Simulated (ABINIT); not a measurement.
Runs of ABINIT 10.8.3 (patched build) on TiSeS. Symmetry: P3m1, No. 156, trigonal system. The conventional cell has a = 3.488 Å, b = 3.488 Å, c = 6.182 Å, α = 90.00°, β = 90.00°, γ = 120.00°. Around Se (site symmetry 3m) lie 3 Ti at 2.57 Å. Around Ti (site symmetry 3m) lie 3 S at 2.41 Å and 3 Se at 2.57 Å. S (site symmetry 3m) has 3 Ti at 2.41 Å as nearest neighbours. The cell comes from a database or a generator and needn't be the stable form of this composition.

```tsv
task	level	potentials or basis	cell	k mesh	cutoff (eV)	cell freedom (optcell)	optimiser (ionmov)	cutoff smearing ecutsm (Ha)	force stop (Ha/bohr)	bands in the sums	gap on the mesh (eV)	pressure (GPa)	largest force (eV/Å)
relaxation of cell and atoms	LDA	PseudoDojo NC SR LDA v0.4.1 standard	relaxed	7 × 7 × 4	1170	2	2	0.5	2e-05	-	none	0.0	-
single point	PBEsol	PseudoDojo NC SR PBEsol v0.4.1 standard	as given	7 × 7 × 4	1061	-	-	-	-	-	none	-3.0	0.16
single point	LDA	PseudoDojo NC SR LDA v0.4.1 standard	as given	7 × 7 × 4	1170	-	-	-	-	-	none	-5.2	0.30
optical spectrum	PBEsol	PseudoDojo NC SR PBEsol v0.4.1 standard	as given	10 × 10 × 6, shifted	1170	-	-	-	-	25	-	-2.8	(a)
single point	PBEsol	PseudoDojo NC SR PBEsol v0.4.1 standard	as given	7 × 7 × 4	1170	-	-	-	-	-	none	-2.8	0.16
```

Alike in all rows: no spin polarisation; smearing fermi-dirac 0.05 eV.

**Question.** Estimate the missing entries.

**Answer.** (a) 0.15.

Caveats: this functional lacks dispersion, which binds the layers, so the pressure and a relaxed spacing across them are unreliable (some runs); the intraband (Drude) term is left out (some runs); spectra need much finer meshes, so this one isn't converged (some runs).

A k mesh can miss the band edges, and the runs leave out spin-orbit coupling on Se.

A gap of «none» marks a metal or a gap under the smearing width.

Not every run made on this cell is shown here.

Cost: 5 timed runs behind this (inputs of 3 atoms) took 3.1 to 16 min of wall time each (median 3.3 min), on 1 to 4 threads or MPI ranks of various AMD EPYC, Arm Neoverse and Intel Xeon processors. For example: LDA single point, 3.1 min on one thread; PBEsol single point (2 runs), 3.2 to 3.3 min each on one thread; LDA cell relaxation, 16 min on 4 MPI ranks. Launch command of the longest: `mpirun --bind-to none -np 4 abinit run.abi > log 2>&1`. This isn't a like-for-like benchmark. The hosts were shared, so the times are rough.
